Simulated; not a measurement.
# BaCu2Se2: optics inputs, tried as typed, part 2 of 4

Aim: run 4 optics inputs for BaCu2Se2 as typed, and read from each log whether it ends well.

Plane waves, PAW; the settings change from run to run, as each input shows; no spin polarisation; no spin-orbit coupling unless a run is so named.

### Step 3. Input 2

input.yaml

```yaml
crystal:
  lattice:
    - [-2.0186796469, 2.0186796469, 6.5956812737]
    - [2.0186796469, -2.0186796469, 6.5956812737]
    - [2.0186796469, 2.0186796469, -6.5956812737]
  atoms:
    - { symbol: Ba, position: [0.0, 0.0, 0.0] }
    - { symbol: Cu, position: [0.75, 0.25, 0.5] }
    - { symbol: Cu, position: [0.25, 0.75, 0.5] }
    - { symbol: Se, position: [0.3620649044, 0.3620649044, 0.0] }
    - { symbol: Se, position: [0.6379350956, 0.6379350956, 0.0] }
kpoints:
  mp_grid: { grid: [6, 6, 6] }
hamiltonian:
  xc: pbe
scf:
  occupations: { method: fixed }
output:
  optics:
    e_range: [2, 30]
    de: 0.1
    sigma: 0.03
    scissors: 0
    scheme: gaussian
    bands: { spectra_wanted_up_to: 30 }
```

Started as:

```bash
$ dft run input.yaml --threads 2 --pin off --max-ram 29491MiB --backend cpu --events-out ev --progress --plain --runs-dir out
```

Log:

```text
basis.fft_grid_basis auto: the FFT boxes are laid along the combinations [[1, 0, 1], [0, 1, 1], [0, 0, 1]] of the cell's own vectors, 4.037, 4.037 and 7.187 Å long. The dense box has 27×27×50 points. Along the cell's own vectors, as sized, it would have 50×50×50, 3.43 times as many. Of the 16 symmetry operations that the crystal satisfies within crystal.symmetry.tolerance (time reversal apart; of a slab, those that keep its plane) the dense box along the cell's own vectors carries 16, and the one as laid loses 12 of those. basis.fft_grid_basis: typed keeps the cell's own vectors: state it where this run's energies or levels are differenced outside the engine with another run's, or held beside a run that keeps those vectors.
Engine: dft, x86_64-unknown-linux-gnu
Pseudopotentials: kind: paw
Pseudopotential: Ba, paw, valence charge 10, recommended cutoff 420 eV (normal), Ba.paw
Pseudopotential: Cu, paw, valence charge 19, recommended cutoff 420 eV (normal), Cu.paw
Pseudopotential: Se, paw, valence charge 16, recommended cutoff 420 eV (normal), Se.paw
Functional definition: PBE
  parameter kappa = 0.804
  parameter beta = 0.06672455060314922
  exchange = pbe_x(kappa = kappa, mu = beta*pi^2/3)
  correlation = pbe_c(beta = beta)
Crystal: 5 atoms, lattice volume = 107.511 Å³
Basis set: ecut = 420 eV, 2099 PW (Γ), FFT grids on a1+a3, a2+a3, a3
Bands: 48, of which v1, the nominal top of the filled ones, is band 40 counted from 1 (39 counted from 0)
Symmetry: 16 space group operations
Space group: I4/mmm (ITA 139), of the structure as read, at distance tolerance 4.8e-5 Å
k-points: 30 of 216
Non-local potential: Ba, projectors of the file, l = 0: 3, l = 1: 2, l = 2: 2, l = 3: 2
Non-local potential: Cu, projectors of the file, l = 0: 3, l = 1: 2, l = 2: 3, l = 3: 1
Non-local potential: Se, projectors of the file, l = 0: 2, l = 1: 2, l = 2: 3, l = 3: 1
PAW form: soft (Blöchl's): semilocal exchange-correlation on the pseudo side does not see the compensation charge
PAW one-centre angular grid: Ba, 194 points (default); XC on 64 Gauss nodes
PAW one-centre angular grid: Cu, 590 points (default); XC on 64 Gauss nodes
PAW one-centre angular grid: Se, 590 points (default); XC on 64 Gauss nodes
Initial density: superposition of atomic densities (neutral atoms: chi_scale 0, normalization atom), corrected by the library's trained network
Initial wavefunctions: pseudopotential atomic-orbital guess
Functional: x = pbe(κ = 0.804, μ = 0.2195149727645171), c = pbe(β = 0.06672455060314922)
SCF iter   1: F=—  HF=-30142.353325 eV  |F-HF|=—  |Δ(HF+E_count)|=         —  Δρ=1.26e-3  dr2=2.53e-3  ethr=1.77e-3  ⟨swp⟩=4.4  Hψ=5289  notcnv=0  defer=144
preconditioner: auto → Resta (q_TF=auto, 2.597 Å⁻¹)  ε∞=7.6  [insulator: Δε(μ)=0.465 eV  Ē_g=9.007 eV  n_scr=32 (ndim 8)  ℏωp=23.2 eV  f_vac=0.008  ε∞_Penn≈7.6]
SCF iter   2: F=—  HF=-30142.352912 eV  |F-HF|=—  |Δ(HF+E_count)|=   4.14e-4  Δρ=7.55e-4  dr2=7.14e-4  ethr=3.16e-6  ⟨swp⟩=3.0  Hψ=3037  notcnv=0  defer=180
SCF iter   3: F=—  HF=-30142.352996 eV  |F-HF|=—  |Δ(HF+E_count)|=   8.43e-5  Δρ=1.91e-4  dr2=7.66e-5  ethr=8.93e-7  ⟨swp⟩=2.0  Hψ=2312  notcnv=0  defer=180
SCF iter   4: F=—  HF=-30142.353003 eV  |F-HF|=—  |Δ(HF+E_count)|=   7.49e-6  Δρ=2.35e-4  dr2=4.64e-5  ethr=9.58e-8  ⟨swp⟩=2.2  Hψ=2387  notcnv=0  defer=126
SCF iter   5: F=—  HF=-30142.353000 eV  |F-HF|=—  |Δ(HF+E_count)|=   3.42e-6  Δρ=1.70e-4  dr2=2.00e-5  ethr=5.80e-8  ⟨swp⟩=2.0  Hψ=2547  notcnv=0  defer=92
SCF iter   6: F=—  HF=-30142.352997 eV  |F-HF|=—  |Δ(HF+E_count)|=   3.31e-6  Δρ=3.57e-5  dr2=1.54e-6  ethr=2.50e-8  ⟨swp⟩=2.2  Hψ=2495  notcnv=0  defer=84
SCF iter   7: F=—  HF=-30142.352998 eV  |F-HF|=—  |Δ(HF+E_count)|=   1.01e-6  Δρ=2.23e-5  dr2=4.52e-7  ethr=1.92e-9  ⟨swp⟩=2.0  Hψ=2506  notcnv=0  defer=77
SCF iter   8: F=—  HF=-30142.352998 eV  |F-HF|=—  |Δ(HF+E_count)|=   7.74e-8  Δρ=6.15e-6  dr2=4.40e-8  ethr=5.65e-10  ⟨swp⟩=2.0  Hψ=2133  notcnv=0  defer=78
SCF iter   9: F=—  HF=-30142.352998 eV  |F-HF|=—  |Δ(HF+E_count)|=   3.49e-9  Δρ=1.62e-6  dr2=2.27e-9  ethr=5.50e-11  ⟨swp⟩=2.0  Hψ=2137  notcnv=0  defer=77
SCF iter  10: F=—  HF=-30142.352998 eV  |F-HF|=—  |Δ(HF+E_count)|=  5.64e-10  Δρ=3.42e-7  dr2=1.63e-10  ethr=2.83e-12  ⟨swp⟩=2.0  Hψ=2282  notcnv=0  defer=77
SCF iter  11: F=—  HF=-30142.352998 eV  |F-HF|=—  |Δ(HF+E_count)|=  2.55e-11  Δρ=1.07e-7  dr2=1.22e-11  ethr=1.00e-12  ⟨swp⟩=1.7  Hψ=1795  notcnv=0  defer=77
SCF iter  12: F=-30142.352998 eV  HF=-30142.352998 eV  |F-HF|=7.28e-12  |Δ(HF+E_count)|=  7.28e-12  Δρ=1.71e-8  dr2=2.41e-13  ethr=1.00e-12  ⟨swp⟩=12.6  Hψ=6372  notcnv=0
SCF 1 converged in 12 iterations: F = -30142.352998 eV  dr2 = 2.41e-13
NSCF: frozen V_eff on 30 k-points
Optics k sum: 0 of 30 k-points
[...]
NSCF: frozen V_eff on 1 k-points
NSCF: frozen V_eff on 1 k-points
NSCF: frozen V_eff on 1 k-points
output.optics: what the bands over the 133 summed would add to eps1, eps2 and the energy-loss function is held between a lower and an upper bound (6 Lanczos steps). eps1, eps2 and their loss function (loss_summed_bands) are given on every row as the summed bands alone make them. Along an axis, on a row where the two bounds hold the loss function to about 1 % of the greater of itself and 0.5 % of |1/eps|, its cell (loss_completed) is given, with the completed eps1 and eps2 that it is formed of (a cell that is left empty reads nan in the table and null in the record). The two bounds hold it so along every axis on all 281 rows up to 30.000 eV. The run works to bound the rows up to 30.000 eV and no higher ones: a peak of the loss function over that energy may be left empty with no warning. To have the run work for it, set output.optics.bands.spectra_wanted_up_to to a higher energy. perfect_screening_sum, loss_f_sum_n_eff and, beside carriers, perfect_screening_limit are those of loss_summed_bands: over the bounded function the two sums would run over rows that are not all bounded, and lack what the bands left out lay past the top of the energy grid. Bounded is said of the bands left out alone, which are those that the basis at basis.ecutwfc holds: it says nothing of that cutoff, of the k-point mesh, of what the sum inside its cells errs by (eps2_relative_error), of the factors of all_electron_strengths, nor of how far the SCF is converged. The bands left out are taken at the k-points, and what their mean over the points' cells stands off that by is in neither bound: the run's estimate of it, which the test of a row counts in, is 0.03 % of |eps| at the most among the values given; where the mean stood off by over 0.5 % the points' spread read 0.1 to 3 times that
SCF converged after 12 iterations
Free energy (F): -30142.352998 eV
Harris-Foulkes:  -30142.352998 eV  (|F-HF|=7.28e-12)
Internal energy: -30142.352998 eV  (E = F + TS)
E sigma→0 (E₀):  -30142.352998 eV
Fermi energy:    11.437536 eV
--- Per-component energies (eV) ---
  E_band       = -1589.605188
  E_kinetic    = 1009.281288
  E_local      = -17918.982763  (includes V_loc(G=0)·N_el)
  E_nonlocal   = -334.222618
  E_hartree    = 8375.985110
  E_xc         = -555.531329
  E_vxc        = -563.224464  (∫ρ·V_xc dr)
  E_paw        = -12392.182687  (= ΣΔE_a)
  E_vpaw       = -534.426220  (= ΣTr[D̂ρ^β])
  E_aug_tail   = -0.000622  (compensation charges beyond the density's cutoff)
  E_ewald      = -8326.699376
  E_smearing   = -0.000000  (= −TS)
  E_closure    = 0.000000  (closes the sum)
  Σ components = -30142.352998   (vs F -30142.352998, Δ=0.00e0)
--- Band table (eV; the first three rows and the last of 30) ---
  k-point 0: bands = ["-100.4116", "-100.4098", "-57.8196", "-57.8171", "-57.8164", "-57.8164", "-57.8026", "-57.8026", "-36.2397", "-36.2397", "-36.2396", "-36.2396", "-36.2376", "-36.2371", "-36.2320", "-36.2319", "-36.2303", "-36.2302", "-16.6618", "-2.6048", "-2.4092", "-1.6591", "-1.6591", "-0.7687", "5.5689", "7.6540", "7.6616", "7.6616", "8.0443", "8.0443", "8.5738", "9.2377", "9.3753", "9.7626", "9.8861", "9.8861", "10.1235", "11.4311", "11.4311", "11.4375", "11.8860", "12.4418", "14.3419", "14.6358", "14.7719", "16.2126", "16.2126", "16.3578"]
  k-point 1: bands = ["-100.4113", "-100.4100", "-57.8193", "-57.8174", "-57.8167", "-57.8126", "-57.8064", "-57.8023", "-36.2397", "-36.2397", "-36.2397", "-36.2396", "-36.2375", "-36.2370", "-36.2319", "-36.2318", "-36.2303", "-36.2303", "-16.6356", "-2.6072", "-2.3814", "-1.8092", "-1.3759", "-0.9931", "5.9111", "7.1620", "7.2597", "7.6894", "7.7042", "8.1274", "8.7046", "9.2417", "9.3657", "9.5683", "9.6105", "9.6272", "10.2379", "10.6929", "10.7046", "11.2602", "13.3270", "13.5556", "14.8617", "14.9136", "15.2781", "15.9299", "16.0562", "16.2010"]
  k-point 2: bands = ["-100.4109", "-100.4105", "-57.8186", "-57.8180", "-57.8174", "-57.8139", "-57.8052", "-57.8017", "-36.2399", "-36.2398", "-36.2397", "-36.2396", "-36.2375", "-36.2369", "-36.2317", "-36.2316", "-36.2304", "-36.2303", "-16.5845", "-2.5653", "-2.0919", "-1.9016", "-1.3692", "-1.3018", "5.8262", "6.1638", "7.2655", "7.5476", "7.7704", "8.2712", "8.8791", "9.0654", "9.0922", "9.1427", "9.4619", "9.5410", "10.0894", "10.2465", "10.4797", "10.5528", "13.3427", "14.4017", "14.5990", "14.6308", "15.5242", "15.9810", "17.3598", "17.8594"]
  k-point 29: bands = ["-100.4116", "-100.4098", "-57.8196", "-57.8171", "-57.8164", "-57.8164", "-57.8026", "-57.8026", "-36.2397", "-36.2397", "-36.2395", "-36.2395", "-36.2376", "-36.2371", "-36.2320", "-36.2319", "-36.2303", "-36.2303", "-16.6616", "-2.9503", "-1.8143", "-1.6593", "-1.6593", "-1.0590", "6.5806", "6.7611", "7.5562", "7.5562", "8.1618", "8.1618", "8.5744", "9.3051", "9.5822", "9.6981", "9.7633", "9.9887", "9.9887", "10.1235", "11.3334", "11.3334", "12.0060", "13.2623", "14.5639", "15.3877", "15.6163", "15.7437", "16.3459", "16.5166"]
```

Run time: 1.8 min. Hardware: 2 threads of AMD EPYC 7R13 (Zen 3), shared host; peak memory 2.1 GiB.

optics.tsv begins:

```
# eps_inf(xx yy zz) = 12.715745 12.715745 12.148697
# eps_inf_bands = all
# eps_inf_summed_bands(xx yy zz) = 12.670549 12.670549 12.103446
# eps_inf_completed(xx yy zz) = 12.715745 12.715745 12.148697
# eps2_relative_error = 0.0018
# eps_inf_relative_error = 0.0037
# f_sum_n_eff(xx yy zz) = 35.864793 35.864793 35.832949 of n_electrons = 80.000000
# n_bands = 133
# n_bands_set_by = photon_energy
# valid_up_to_ev = 40.226473
# least_direct_gap_ev = 4.484421e-1 at k(fractional) = 0.000000 0.000000 0.000000, k_point = 0, channel = 0, bands = 39 40 (counted from 0)
```

The dielectric function from optics.tsv (yy equals xx), one row in 18 (narrow peaks fall between the rows):

```
E (eV)  ε₂ xx  ε₂ zz  ε₁ xx  ε₁ zz
  2.00   4.17   9.39  15.29  10.67
  3.80   9.84   9.67   7.12   4.19
  5.60   8.85   8.80   4.61  -0.57
  7.40   5.95   5.28  -2.33  -2.72
  9.20   3.06   2.67  -1.78  -1.30
 11.00   1.08   1.45  -1.02  -0.75
 12.80   0.78   0.81   0.11   0.00
 14.60   1.81   1.53   0.57   0.88
 16.40   1.64   1.63   0.21   0.77
 18.20   1.34   1.78  -0.27  -0.62
 20.00   0.74   0.79  -0.20  -0.25
 21.80   0.42   0.43  -0.08  -0.09
 23.60   0.28   0.31   0.18   0.21
 25.40   0.21   0.22   0.35   0.33
 27.20   0.22   0.21   0.45   0.45
 29.00   0.19   0.19   0.51   0.52
```

Tallest peaks of ε₂ (mean of the periodic axes): 10.4 at 4.00 eV, 10.1 at 6.10 eV, 10.0 at 6.40 eV. The range starts at 2.0 eV, above the onset, so lower lines are cut off.

(Continued in part 3 of 4.)
